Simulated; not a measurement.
A run of the program:

Contents of input.yaml:

```yaml
crystal:
  lattice:
    - [3.053, 0.0, 0.0]
    - [0.0, 3.053, 0.0]
    - [0.0, 0.0, 3.389]
  atoms:
    - { symbol: Ta, position: [0.5, 0.5, 0.5] }
    - { symbol: Ru, position: [0.0, 0.0, 0.0] }
hamiltonian:
  xc: pbe0
  pseudopotentials: { kind: paw }
kpoints:
  mp_grid: { grid: [5, 5, 5] }
scf:
  occupations: { method: fermi_dirac, width: 0.05 }
  n_extra_bands: 6
output:
  forces: true
  stress: true
  eigenvalues: true
  dos: { projected: true, de: 0.05 }
```

Potentials or basis: built-in PAW.

Run with:

```console
$ dft run input.yaml --threads 2 --pin off --max-ram 5632MiB --backend cpu --events-out ev --progress --plain --runs-dir out
```

Hardware: 2 threads of Arm Neoverse V2 (shared host).

Question: Estimate the wall time of this run.

Answer: Run time: 17 s on 2 threads of Arm Neoverse V2, on a shared host, peak memory 0.88 GiB. Counts: scf iterations 49, plane waves 643, k points 18, bands 21.
